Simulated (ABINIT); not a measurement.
SnS2 (Berndtite-2T):

```
Sn S
1.0
     3.63900    0.00000    0.00000
    -1.81950    3.15147    0.00000
     0.00000    0.00000    5.86800
Sn S
1 2
Direct
  0.00000 0.00000 0.00000
  0.66667 0.33333 0.75000
  0.33333 0.66667 0.25000
```

Base run:

- Program: ABINIT 10.8.3 (patched build)
- Functional: PBEsol
- Potentials or basis: JTH PAW PBE v2.0
- Cutoff: 544 eV
- k mesh: 8 × 8 × 5
- Occupations: fermi-dirac, width 0.05 eV
- Spin: no spin polarisation

Its results: band gap on the k mesh 1.37 eV, indirect (least direct gap 1.86 eV); largest force 0.103 eV/Å.

The run is repeated on the same cell with these changes: functional from PBEsol to HCTH407. What comes out?

Band gap on the k mesh 1.66 eV, indirect (least direct gap 2.12 eV); largest force 0.197 eV/Å.

Caveats: the PAW data sets were made with another functional, which shifts forces and pressure a little; spin-orbit coupling is left out, which moves the levels of the heavy elements; an odd mesh through Γ misses points on the zone boundary, where band edges often lie.

Wall times with 3 atoms in the input: HCTH407 band structure, 2 min; PBEsol band structure, 2.3 min. They ran on one thread of Arm Neoverse V1. Launch command: `abinit run.abi > log 2>&1`. This isn't a like-for-like benchmark. The hosts were shared with other jobs, which can slow a run.
